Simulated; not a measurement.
Input, command and steps of a relaxation.

```yaml
crystal:
  lattice:
    - [4.1176913963, 0.0, 0.0]
    - [0.0, 4.1176913963, 0.0]
    - [0.0, 0.0, 4.1176913963]
  atoms:
    - { symbol: Sc, position: [0.0, 0.0, 0.0] }
    - { symbol: B, position: [0.5, 0.5, 0.5] }
    - { symbol: Rh, position: [0.0, 0.5, 0.5] }
    - { symbol: Rh, position: [0.5, 0.0, 0.5] }
    - { symbol: Rh, position: [0.5, 0.5, 0.0] }
basis:
  ecutwfc: 420
kpoints:
  mp_grid: { grid: [10, 10, 10] }
hamiltonian:
  xc: pbesol
scf:
  occupations: { method: gaussian, width: 0.1 }
output:
  forces: true
  stress: true
  eigenvalues: true
relax:
  adjacent_minimum: "off"
  f_tol: 0.005
  max_steps: 50
  cell: { stress_tol: 0.05 }
```

```bash
dft run input.yaml --threads 1 --pin off --max-ram 2560MiB --backend cpu --events-out ev --progress --plain --runs-dir out
```

All numbers below come from DFT PBEsol, scalar-relativistic, plane waves, PAW.

Of 5 frames 5 are shown, positions in Å and forces in eV/Å; the SCF threshold varies from step to step. Steps run on the plane waves of an earlier cell, with a Pulay correction in the pressure. The basis is chosen afresh for the last frame, the zero of the energies, and at times for earlier ones too; energy and pressure step there, also at an unchanged geometry.

```xyz
5
Lattice="4.1177 0.0000 0.0000 0.0000 4.1177 0.0000 0.0000 0.0000 4.1177" Properties=species:S:1:pos:R:3:forces:R:3 pbc="T T T" step=1 free_energy_over_end_meV_per_atom=10.58 pressure_GPa=-6.94
Sc    0.0000    0.0000    0.0000    0.0000    0.0000    0.0000
B     2.0588    2.0588    2.0588    0.0000    0.0000    0.0000
Rh    0.0000    2.0588    2.0588    0.0000    0.0000    0.0000
Rh    2.0588    0.0000    2.0588    0.0000    0.0000    0.0000
Rh    2.0588    2.0588    0.0000    0.0000    0.0000    0.0000
5
Lattice="4.0548 0.0000 0.0000 0.0000 4.0548 0.0000 0.0000 0.0000 4.0548" Properties=species:S:1:pos:R:3:forces:R:3 pbc="T T T" step=2 free_energy_over_end_meV_per_atom=0.84 pressure_GPa=2.61
Sc    0.0000    0.0000    0.0000    0.0000    0.0000    0.0000
B     2.0274    2.0274    2.0274    0.0000    0.0000    0.0000
Rh    0.0000    2.0274    2.0274    0.0000    0.0000    0.0000
Rh    2.0274    0.0000    2.0274    0.0000    0.0000    0.0000
Rh    2.0274    2.0274    0.0000    0.0000    0.0000    0.0000
5
Lattice="4.0716 0.0000 0.0000 0.0000 4.0716 0.0000 0.0000 0.0000 4.0716" Properties=species:S:1:pos:R:3:forces:R:3 pbc="T T T" step=3 free_energy_over_end_meV_per_atom=-0.30 pressure_GPa=-0.16
Sc    0.0000    0.0000    0.0000    0.0000    0.0000    0.0000
B     2.0358    2.0358    2.0358    0.0000    0.0000    0.0000
Rh    0.0000    2.0358    2.0358    0.0000    0.0000    0.0000
Rh    2.0358    0.0000    2.0358    0.0000    0.0000    0.0000
Rh    2.0358    2.0358    0.0000    0.0000    0.0000    0.0000
5
Lattice="4.0707 0.0000 0.0000 0.0000 4.0707 0.0000 0.0000 0.0000 4.0707" Properties=species:S:1:pos:R:3:forces:R:3 pbc="T T T" step=4 free_energy_over_end_meV_per_atom=-0.31 pressure_GPa=0.00
Sc    0.0000    0.0000    0.0000    0.0000    0.0000    0.0000
B     2.0353    2.0353    2.0353    0.0000    0.0000    0.0000
Rh    0.0000    2.0353    2.0353    0.0000    0.0000    0.0000
Rh    2.0353    0.0000    2.0353    0.0000    0.0000    0.0000
Rh    2.0353    2.0353    0.0000    0.0000    0.0000    0.0000
5
Lattice="4.0707 0.0000 0.0000 0.0000 4.0707 0.0000 0.0000 0.0000 4.0707" Properties=species:S:1:pos:R:3:forces:R:3 pbc="T T T" step=5 free_energy_over_end_meV_per_atom=0.00 pressure_GPa=-0.01
Sc    0.0000    0.0000    0.0000    0.0000    0.0000    0.0000
B     2.0353    2.0353    2.0353    0.0000    0.0000    0.0000
Rh    0.0000    2.0353    2.0353    0.0000    0.0000    0.0000
Rh    2.0353    0.0000    2.0353    0.0000    0.0000    0.0000
Rh    2.0353    2.0353    0.0000    0.0000    0.0000    0.0000
```

It took 44 s on 1 thread of AMD EPYC 7R43 64-Core Processor (Zen 3), on a shared host, peak memory 0.49 GiB.